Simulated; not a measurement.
# Al2O3: ideal shear of a crystal plane

Theory: DFT r2SCAN, scalar-relativistic, plane waves, PAW. Settings: plane waves to 500 eV, k-mesh 7×5×3 (Γ-centred), Gaussian smearing 0.05 eV. No spin polarisation. Energies are free energies at this smearing, counted from the undisturbed cell; pressure is positive in compression.

The starting cell (relaxed at this level; this form isn't the usual structure):

```yaml
crystal:
  lattice:
    - [0.00000, 0.00000, -2.99543]
    - [-4.62895, 0.00000, 0.00000]
    - [0.00000, 9.60880, 0.00000]
  atoms:
    - { symbol: Al, position: [0.50000, 0.58504, 0.91540] }
    - { symbol: Al, position: [0.50000, 0.41496, 0.25380] }
    - { symbol: Al, position: [0.00000, 0.08504, 0.75380] }
    - { symbol: Al, position: [0.00000, 0.91496, 0.41540] }
    - { symbol: O, position: [0.50000, 0.26735, 0.80720] }
    - { symbol: O, position: [0.00000, 0.00000, 0.58460] }
    - { symbol: O, position: [0.00000, 0.23265, 0.30720] }
    - { symbol: O, position: [0.00000, 0.76735, 0.86200] }
    - { symbol: O, position: [0.50000, 0.73265, 0.36200] }
    - { symbol: O, position: [0.50000, 0.50000, 0.08460] }
```

The cut lies on the cell's a–b face, a (0 1 0) plane (indices in the standard cell, whose axes needn't be the Cartesian ones shown) of area 13.87 Å², between layers 1.63 Å apart. Vector c is tilted by f times 0·a + 1·b (length 4.629 Å) with the atoms' Cartesian places fixed: one unrelaxed fault a cell. The traction is dγ/du, the slope of γ against the slip u in Å.

| f | γ (mJ/m²) | traction (GPa) |
| --- | --- | --- |
| 0.0000 | 0 | 0.0 |
| 0.0833 | 184 | 7.5 |
| 0.1667 | 537 | 11.7 |
| 0.2500 | 1188 | 22.7 |
| 0.3333 | 2240 | 30.2 |
| 0.4167 | 3372 | 26.5 |
| 0.5000 | 4170 | 13.5 |
| 0.5833 | 4339 | -5.1 |
| 0.6667 | 3787 | -22.6 |
| 0.7500 | 2681 | -33.3 |
| 0.8333 | 1362 | -32.8 |
| 0.9167 | 336 | -18.3 |

Question: Read off the first barrier and the stress needed to climb it, and compare with Frenkel's sinusoid.

Answer: The traction changes sign between f = 0.500 and 0.583, so by linear interpolation the first maximum lies at f = 0.560, a slip of 2.59 Å, with γ ≈ 4365 mJ/m², which stands in for the unstable fault energy γ_us, and the steepest sampled slope before it is 30.2 GPa. A sinusoid γ = γ_us sin²(πu/λ) with its maximum there has λ = 5.19 Å and a largest slope πγ_us/λ = 26.4 GPa (1 mJ/m² per Å = 0.01 GPa).

Question: Is there a metastable fault on this line?

Answer: Apart from points where γ returns to about zero, no local minimum shows among the samples, so at this sampling the line offers no fault for a dislocation to split on; a fault can still lie off the line.

The cut is rigid; relaxing the faces lowers these energies and usually the stresses.

The gap closes along the scan, which can put kinks into the curve.

Cost: 12 runs of about 6.3 core-minutes in all, on Arm Neoverse V2 (shared hosts).